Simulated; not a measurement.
Runs of the program on Rh. Symmetry: P6_3/mmc, No. 194, hexagonal system. The conventional cell has a = 2.731 Å, b = 2.731 Å, c = 4.428 Å, α = 90.00°, β = 90.00°, γ = 120.00°. Rh (site symmetry -6m2) has 12 Rh at 2.72 to 2.73 Å as nearest neighbours. This isn't the form of Rh at room conditions, which is fcc.

```csv
task,level,cutoff (eV),pressure (GPa),V0 of scaled cells (Å³/atom),B0 (GPa)
equation of state,PBEsol,-,-,13.56,(a)
equation of state,r2SCAN,-,-,13.77,(b)
band structure,PBEsol,270,-13.7,-,-
band structure,LDA,270,-19.4,-,-
```

Alike in all rows: potentials or basis all-electron LAPW, scalar-relativistic; no spin polarisation; cell as given; k mesh 11 × 11 × 6; smearing fermi-dirac 0.05 eV; basis error allowed 0.001 eV/atom.

Q: Fill in the values left out.

A: (a) 293; (b) 279.

Caveats: the cell was scaled at fixed shape and fractional positions, which overstates the stiffness of a crystal with free parameters, most of all of layers and chains (some runs).

Runs at the PBE level aren't shown here.

Wall times with 2 atoms in the input: PBEsol band structure, 34 s; LDA band structure, 37 s; PBEsol equation of state, 2.7 min; r2SCAN equation of state, 3.2 min. They ran on one thread of Intel Xeon at 2.7 GHz. Each time covers all that its run computed. The hosts were shared, and the program was a development build.
